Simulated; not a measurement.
The calculation used DFT PBE, scalar-relativistic, plane waves, PAW. Settings: cutoff 420 eV, Γ-centred meshes spaced at most about 0.3 Å⁻¹, and about 0.25 Å⁻¹ or finer for metals (2π included), Gaussian smearing. No spin polarisation.

All energies are static (0 K, no zero-point motion).

Two forms of CsI3 were relaxed alike.

A.

```xyz
8
Lattice="6.9664 0.0000 0.0000 0.0000 6.9664 0.0000 0.0000 0.0000 6.9664" Properties=species:S:1:pos:R:3 pbc="T T T"
Cs    0.0000    0.0000    0.0000
Cs    3.4832    3.4832    3.4832
I     0.0000    3.4832    1.7416
I     0.0000    3.4832    5.2248
I     1.7416    0.0000    3.4832
I     5.2248    0.0000    3.4832
I     3.4832    5.2248    0.0000
I     3.4832    1.7416    0.0000
```

B.

```xyz
4
Lattice="-3.7157 3.7157 3.7157 3.7157 -3.7157 3.7157 3.7157 3.7157 -3.7157" Properties=species:S:1:pos:R:3 pbc="T T T"
Cs    0.0000    0.0000    0.0000
I     3.7157    0.0000    0.0000
I     0.0000    3.7157    0.0000
I     0.0000    0.0000    3.7157
```

Problem. Which would you expect to be lower, and how large is the difference?

Solution. A is lower, by 69 meV/atom. A has space group Pm-3n (No. 223), 42.3 Å³/atom and no gap on its mesh; B has space group Im-3m (No. 229), 51.3 Å³/atom and no gap. Counting I atoms around Cs (those within 1.25 times the shortest such distance or 1.15 times the sum of covalent radii), A has Cs 12 and B has Cs 6. The denser one is the lower, and pressure would at first widen the difference. In A, Cs is surrounded by 12 I at 3.89 Å; I has 2 I at 3.48 Å, 4 Cs at 3.89 Å and 8 I at 4.27 Å. In B, around Cs lie 6 I at 3.72 Å; I has 2 Cs at 3.72 Å and 4 I at 3.72 Å. Both come from invented guesses. The lowest form computed isn't among them: it has space group Pnma (No. 62), 53.5 Å³/atom, is reached from a cell as deposited in COD and lies 201 meV/atom below the best shown.

Spin–orbit coupling, which can matter for I, is left out. A magnetic state wasn't ruled out in cells without spin, among them Pm-3n, Im-3m. Cells relaxed within their symmetry can be saddle points. Some structure types and database cells were kept out of the candidates from the start, so a known form may be missing.
